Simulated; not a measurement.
A plane-wave DFT run (scalar-relativistic PAW potentials unless the input names others): input and command.

```yaml
crystal:
  lattice:
    - [0.0, 2.4967736703, 2.4967736703]
    - [2.4967736703, 0.0, 2.4967736703]
    - [2.4967736703, 2.4967736703, 0.0]
  atoms:
    - { symbol: Zr, position: [0.0, 0.0, 0.0] }
    - { symbol: O, position: [0.25, 0.25, 0.25] }
    - { symbol: O, position: [0.75, 0.75, 0.75] }
basis:
  ecutwfc: "520 ev"
kpoints:
  mp_grid: { grid: [8, 8, 8] }
hamiltonian:
  xc: pbe
scf:
  occupations: { method: fixed }
  max_iter: 80
output:
  forces: true
  eigenvalues: true
  stress: true
```

```bash
dft run input.yaml --threads 1 --pin off --max-ram 3072MiB --backend cpu --events-out ev --progress --plain --runs-dir out
```

Problem. What is wrong with this input?

Solution. The program refuses it, because of a cutoff in the wrong unit (basis.ecutwfc: 420 → "520 ev"). With the sound run's settings it is accepted.

Abridged log:
```
Error: YAML parse error: error: line 11 column 12: unknown unit factor `ev` — a unit is read by its exact case: `eV` is a unit here, `ev` is not
  --> <input>:11:12
   |
 9 |     - { symbol: O, position: [0.75, 0.75, 0.75] }
10 | basis:
11 |   ecutwfc: "520 ev"
   |            ^ unknown unit factor `ev` — a unit is read by its exact case: `eV` is a unit here, `ev` is not
12 | kpoints:
13 |   mp_grid: { grid: [8, 8, 8] }
   |
```